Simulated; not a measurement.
A plane-wave DFT run (scalar-relativistic PAW potentials unless the input names others): input and command.

```yaml
crystal:
  lattice:
    - [2.3434706247, 1.353003396, 5.0739449179]
    - [-2.3434706247, 1.353003396, 5.0739449179]
    - [0.0, -2.706006792, 5.0739449179]
  atoms:
    - { symbol: Mg, position: [0.0, 0.0, 0.0] }
    - { symbol: Mg, position: [0.5, 0.5, 0.5] }
    - { symbol: C, position: [0.25, 0.25, 0.25] }
    - { symbol: C, position: [0.75, 0.75, 0.75] }
    - { symbol: O, position: [0.5260306041, 0.9739693959, 0.25] }
    - { symbol: O, position: [0.25, 0.5260306041, 0.9739693959] }
    - { symbol: O, position: [0.9739693959, 0.25, 0.5260306041] }
    - { symbol: O, position: [0.4739693959, 0.0260306041, 0.75] }
    - { symbol: O, position: [0.75, 0.4739693959, 0.0260306041] }
    - { symbol: O, position: [0.0260306041, 0.75, 0.4739693959] }
basis:
  ecutwfc: 420
kpoints:
  mp_grid: { grid: [6, 6, 6] }
hamiltonian:
  xc: pbe
  dispersion: d3bj
scf:
  occupations: { method: gaussian, width: 0.02 }
  max_iter: 2.5
output:
  forces: true
  eigenvalues: true
  stress: true
relax:
  adjacent_minimum: "off"
  f_tol: 0.005
  max_steps: 50
  cell: { stress_tol: 0.05 }
```

```bash
dft run input.yaml --threads 2 --pin off --max-ram 5120MiB --backend cpu --events-out ev --progress --plain --runs-dir out
```

Task: What will the program do with this input?

Result: The program refuses it, because of a value of the wrong type (scf.max_iter: not typed → 2.5). Without that key it is accepted.

Abridged log:
```
Error: YAML parse error: error: line 26 column 13: invalid u64
  --> <input>:26:13
   |
24 | scf:
25 |   occupations: { method: gaussian, width: 0.02 }
26 |   max_iter: 2.5
   |             ^ invalid u64
27 | output:
28 |   forces: true
   |
```